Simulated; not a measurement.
## YHg (Pm-3m) under several functionals

Plane-wave DFT with scalar-relativistic PAW potentials. The same structure was relaxed (cell and atoms, symmetry kept) in separate runs at each level. No spin polarisation.

Question: How do the levels PBE, PBEsol, r2SCAN compare?

Answer:
```csv
level,cutoff (eV),k mesh,V (Å³/atom),a (Å),B0 (GPa)
PBEsol,420,12×12×12,24.633,3.666,74
r2SCAN,500,12×12×12,25.423,3.705,74
PBE,420,12×12×12,25.894,3.727,65
```

The usual order of volumes, PBEsol < PBE, holds here (24.633, 25.894 Å³/atom). As a rule PBEsol, built on the gradient expansion of slowly varying densities, lies between LDA and PBE; PBE's stronger gradient term for exchange weakens bonds. r2SCAN lies 1.8 % under PBE in volume. B0 goes from 73.9 to 65.5 GPa as the volume grows by 5.1 %; on one curve with B' = 4.4 the volume alone, B ∝ V^(−B'), would give 59.2 GPa, and the rest of the difference is the functional's own stiffness.

Spin–orbit coupling is left out, which can shift energies with elements as heavy as these.

Time and hardware: 24 of the runs behind this (inputs of 2 atoms) needed 1.4 to 49 s of wall time each (median 4.7 s), on 1 to 2 threads of various AMD EPYC, Arm Neoverse and Intel Xeon processors. The hosts were shared, so the times are rough. The program was a development build.
